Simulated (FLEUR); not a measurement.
## MnRh: equation of state with SCAN

The system is MnRh.

```
CELL_PARAMETERS angstrom
3.04400 0.00000 0.00000
0.00000 3.04400 0.00000
0.00000 0.00000 3.04400
ATOMIC_POSITIONS crystal
Rh 0.50000 0.50000 0.50000
Mn 0.00000 0.00000 0.00000
```

* Program: FLEUR MaX-R8.1 (later development tree)
* Task: equation of state
* Functional: SCAN
* Potentials or basis: all-electron
* Basis: FLAPW
* Kmax: 4.76 1/bohr
* k mesh: 9 × 9 × 9
* Occupations: fermi-dirac, width 0.05 eV
* Spin: collinear spin, program default start
* Gmax: 14.7 1/bohr
* Muffin-tin radii: Rh 2.42, Mn 2.06 bohr
* lmax: Rh 10, Mn 8
* lnonsphr: Rh 10, Mn 8
* Local orbitals a species: Rh 5, Mn 5

```json
{
  "Equilibrium volume": "13.63 Å³/atom",
  "Bulk modulus": "196 GPa"
}
```

Energy against volume, from the lowest point:
| volume (Å³/atom) | energy (meV/atom) |
| --- | --- |
| 13.257 | 6.55 |
| 13.539 | 0.00 |
| 14.103 | 8.98 |
| 14.667 | 40.01 |
| 14.949 | 62.40 |

Caveat: the meta-GGA is that of a development version, with a GGA for the radial functions and cores and without core tails.
